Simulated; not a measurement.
Crystal: SrAs2Pd2.

```
Pd Sr As
1.0
    -2.19903    2.19903    5.15455
     2.19903   -2.19903    5.15455
     2.19903    2.19903   -5.15455
Pd Sr As
2 1 2
Direct
  0.25000 0.75000 0.50000
  0.75000 0.25000 0.50000
  0.00000 0.00000 0.00000
  0.37621 0.37621 0.00000
  0.62379 0.62379 0.00000
```

The cell is a database's computed one.

```yaml
Program: an electronic-structure code
Task: relaxation of cell and atoms
Functional: revPBE
Potentials_or_basis: built-in PAW
Cutoff: "420 eV (not typed: the program's choice for these potentials)"
k_mesh: 9 × 9 × 9
Occupations: fermi-dirac, width 0.05 eV
Spin: no spin polarisation
```

At the start: volume 19.94 Å³/atom.

Problem. How do energy, volume and symmetry change on relaxing?

Solution. It ends after 5 steps and the volume is 20.87 Å³/atom (+4.7 %); space group I4/mmm (No. 139, to 0.05 Å).

The path:
```csv
step,energy change (eV),largest force (eV/Å),volume (Å³)
1,0.0000,0.0835,99.70
2,-0.0489,0.1006,104.96
3,-0.0508,0.0387,104.37
4,-0.0510,0.0058,104.34
5,-0.0519,0.0060,104.34
```

Final structure:
```
Pd Sr As
1.0
    -2.23617    2.23617    5.21659
     2.23617   -2.23617    5.21659
     2.23617    2.23617   -5.21659
Pd Sr As
2 1 2
Direct
  0.25000 0.75000 0.50000
  0.75000 0.25000 0.50000
  0.00000 0.00000 0.00000
  0.37462 0.37462 0.00000
  0.62538 0.62538 0.00000
```

Caveat: the plane-wave basis is chosen anew once the cell has moved, so the energies of steps on either side of that aren't comparable; the PAW data sets come from PBE, with cores solved anew for the run's functional, which leaves a small shift of forces and pressure.

The revPBE cell relaxation behind this (5 atoms in its input) took 16 s of wall time on 2 threads of AMD EPYC 9R45 (Zen 5), with a peak memory of 0.7 GiB. Command: `dft run input.yaml --threads 2 --pin off --max-ram 5632MiB --backend cpu --events-out ev --progress --plain --runs-dir out`. The host was shared, so the time is rough. The program was a development build.
